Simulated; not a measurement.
# EuZn2As2: single point with PBE

EuZn2As2:

```
Eu As Zn
1.0
     4.20701    0.00000    0.00000
    -2.10350    3.64337    0.00000
     0.00000    0.00000    7.08760
Eu As Zn
1 2 2
Cartesian
  0.0000 0.0000 0.0000
  0.0000 2.4289 1.8920
  2.1035 1.2145 5.1956
  0.0000 2.4289 4.4829
  2.1035 1.2145 2.6047
```

The cell is a database's computed one.

| Quantity | Value |
| --- | --- |
| Program | unnamed code |
| Task | single point |
| Functional | PBE |
| Potentials or basis | built-in PAW |
| Cutoff | 420 eV (not typed: the program's choice for these potentials) |
| k mesh | 7 × 7 × 4 |
| Occupations | gaussian, width 0.014 eV |
| Spin | collinear spin, ferromagnetic start |
| Starting moments | [7.0, 0.0, 0.0, 0.0, 0.0] μB |

```
Pressure               : 1.2 GPa
Largest force          : 0.186 eV/Å
Band gap on the k mesh : none (metal or under the smearing width)
Net moment             : 6.96 μB per cell
Absolute moment        : 7.12 μB per cell
Site moments           : Eu +6.77; As -0.03; Zn -0.00 μB
```

Forces in eV/Å, atoms in the order of the input:
```
Eu   0.000  0.000  0.000
As   0.000  0.000 -0.186
As   0.000  0.000  0.186
Zn   0.000  0.000  0.055
Zn   0.000  0.000 -0.055
```

Stress tensor (GPa, compression positive):
```
1.48 0.00 0.00
0.00 1.48 0.00
0.00 0.00 0.53
```

Levels at points of the mesh, in eV from the Fermi level:
Spin up:
| k point | band 37 | band 38 | band 39 | band 40 | band 41 | band 42 |
| --- | --- | --- | --- | --- | --- | --- |
| (0.00, 0.00, 0.00) | -0.13 | 0.19 | 0.26 | 0.26 | 0.46 | 1.08 |
| (0.00, 0.00, -0.50) | -0.24 | -0.22 | -0.06 | -0.06 | 1.27 | 1.69 |
Spin down:
```tsv
k point	band 29	band 30	band 31	band 32	band 33	band 34	band 35	band 36
(0.00, 0.00, 0.00)	-1.98	-0.61	-0.61	-0.61	-0.21	0.43	1.60	2.30
(0.00, 0.00, -0.50)	-1.46	-1.46	-1.40	-1.40	-0.16	1.19	2.26	2.26
```

Wall time 11 s on 2 threads of Intel(R) Xeon(R) Platinum 8488C (Sapphire Rapids), on a shared host, peak memory 0.64 GiB.

Caveat: spin-orbit coupling is left out, which moves the levels of the heavy elements; a cell with one magnetic atom can't hold antiferromagnetic order, which such compounds often take; without U or exact exchange the f levels are misplaced, which can close gaps and shift moments and volumes. The state reached can hang on the start; a lower one may exist.
